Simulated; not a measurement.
ScS:

```xyz
2
Lattice="0.0000 2.5830 2.5830 2.5830 0.0000 2.5830 2.5830 2.5830 0.0000" Properties=species:S:1:pos:R:3 pbc="T T T"
Sc    2.5830    2.5830    2.5830
S     0.0000    0.0000    0.0000
```

* Program: an electronic-structure code
* Task: single point
* Functional: PBE
* Potentials or basis: all-electron LAPW, scalar-relativistic
* Cutoff: 221 eV (chosen from the basis error)
* Basis error allowed: 0.001 eV/atom
* k mesh: 9 × 9 × 9
* Occupations: fermi-dirac, width 0.05 eV
* Spin: no spin polarisation

On this cell: pressure 3.1 GPa; largest force zero by symmetry; band gap on the k mesh none (metal or under the smearing width).

The same run follows on a disturbed copy (atoms moved at random, drawn with an rms of 0.05 Å):

```xyz
2
Lattice="0.0000 2.5830 2.5830 2.5830 0.0000 2.5830 2.5830 2.5830 0.0000" Properties=species:S:1:pos:R:3 pbc="T T T"
Sc    2.6278    2.6161    2.5833
S     0.0007   -0.0231    0.0113
```

**Question.** What does the disturbed cell give?

**Answer.** The energy (extrapolated to zero smearing) moves by +9.4 meV/atom; pressure 3.4 GPa; largest force 0.519 eV/Å; band gap on the k mesh none (metal or under the smearing width).

Forces on the atoms (eV/Å):
```
Sc  -0.316 -0.404  0.078
S    0.316  0.404 -0.078
```

Stress tensor (GPa, compression positive):
```
 3.46 -0.07  0.02
-0.07  3.70  0.02
 0.02  0.02  3.09
```

Cost: of two timed runs behind this (PBE single point; inputs of 2 atoms), the shorter took 6 s of wall time and the longer 57 s, on one thread of Intel Xeon 6975P-C (Granite Rapids). Launch command: `dft run input.yaml --threads 1 --pin off --max-ram 2560MiB --backend cpu --events-out ev --progress --plain --runs-dir out`. The hosts were shared, and the program was a development build.
